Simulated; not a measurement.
## YB6: checking an input

YB6 is taken in the coordinates of a database entry, unrelaxed (space group Pm-3m), 7 atoms in the cell. Forces or pressure are large there, so the entry is far from the computed equilibrium and may be faulty or of a sample under other conditions. Source: COD entry 5910044; it may be a high-temperature, high-pressure or metastable form.

Computed with DFT, PBE, PAW, plane waves, scalar-relativistic.

```yaml
crystal:
  lattice:
    - [4.07, 0.0, 0.0]
    - [0.0, 4.07, 0.0]
    - [0.0, 0.0, 4.07]
  atoms:
    - { symbol: "Y", position: [0.0, 0.0, 0.0] }
    - { symbol: B, position: [0.5, 0.5, 0.207] }
    - { symbol: B, position: [0.5, 0.5, 0.793] }
    - { symbol: B, position: [0.207, 0.5, 0.5] }
    - { symbol: B, position: [0.793, 0.5, 0.5] }
    - { symbol: B, position: [0.5, 0.207, 0.5] }
    - { symbol: B, position: [0.5, 0.793, 0.5] }
hamiltonian:
  xc: pbe
  pseudopotentials: { kind: paw }
basis:
  ecutwfc: 420
kpoints:
  mp_grid: { grid: [6, 6, 6] }
scf:
  occupations: { method: fermi_dirac, width: 0.1 }
  lower_state_search: "off"
  n_extra_bands: 0
  max_iter: 100
output:
  forces: true
  stress: true
```

The run was started with:
```sh
dft run input.yaml --threads 2 --pin off --max-ram 5120MiB --backend cpu --events-out ev --progress --plain --runs-dir out
```

Machine: 2 threads of Intel(R) Xeon(R) 6975P-C (Granite Rapids) (shared host).

Question: Does the program run this input?

Answer: No, it refuses it: inconsistent input (scf.n_extra_bands, scf.occupations.method): n_bands = 15 leaves no empty band above the 15 bands per channel that the deck's 29 electrons occupy, and the occupations search for the Fermi level (a smearing at a finite width, or tetrahedra): a level found among occupied bands alone can fill a metal as an insulator [...]

Question: What has to change?

Answer: The setting at fault is “0 bands beyond the filled ones”: with Fermi–Dirac smearing of 0.1 eV and the automatic number of bands the same cell converges in 6 iterations, with no gap on the k-mesh. Changes that cure it: 12 bands beyond the filled ones (6 iterations).
